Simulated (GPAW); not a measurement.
GaN:

```
Ga N
1.0
     3.18000    0.00000    0.00000
    -1.59000    2.75396    0.00000
     0.00000    0.00000    5.16600
Ga N
2 2
Direct
  0.66667 0.33333 0.50000
  0.33333 0.66667 0.00000
  0.66667 0.33333 0.87500
  0.33333 0.66667 0.37500
```

| Item | Value |
| --- | --- |
| Program | GPAW 26.7.0 |
| Task | relaxation of cell and atoms |
| Functional | r2SCAN |
| Dispersion | D3(BJ) |
| Potentials or basis | GPAW PAW data sets (gpaw-data 1.2.1) |
| Cutoff | 800 eV |
| Basis | pw |
| k mesh | 7 × 7 × 4 |
| Occupations | fermi-dirac, width 0.05 eV |
| Spin | no spin polarisation |

At the start: pressure 5.5 GPa; volume 11.31 Å³/atom.

Task: Where does the relaxation end?

Result: Over 6 steps the energy falls by 6.0 meV/atom and the volume is 11.58 Å³/atom (+2.4 %); space group P6_3mc (No. 186, to 0.05 Å).

Step by step:
```csv
step,energy change (eV),largest force (eV/Å),pressure (GPa),volume (Å³)
1,0.0000,0.1848,5.47,45.24
2,-0.0081,0.0889,4.46,45.43
3,-0.0214,0.0973,1.23,46.07
4,-0.0230,0.0808,0.47,46.22
5,-0.0240,0.0276,-0.05,46.33
6,-0.0240,0.0068,-0.04,46.33
```

Final structure:
```
CELL_PARAMETERS angstrom
3.20430 0.00000 0.00000
-1.60215 2.77501 0.00000
0.00000 0.00000 5.21016
ATOMIC_POSITIONS crystal
Ga 0.66667 0.33333 0.49888
Ga 0.33333 0.66667 0.99888
N 0.66667 0.33333 0.87591
N 0.33333 0.66667 0.37588
```

Caveat: the data sets keep Ga 3d, Li 1s and Be 1s frozen, and some such compounds lay over 1.5 % in volume off other programs; the real-space grid changes only in steps as the cell moves; the PAW data sets were made with another functional, which shifts forces and pressure a little.

Cost: the r2SCAN+D3(BJ) cell relaxation behind this (4 atoms in its input) took 6.4 min of wall time on one thread of Intel Xeon Platinum 8488C (Sapphire Rapids). The host was shared, so the time is rough.
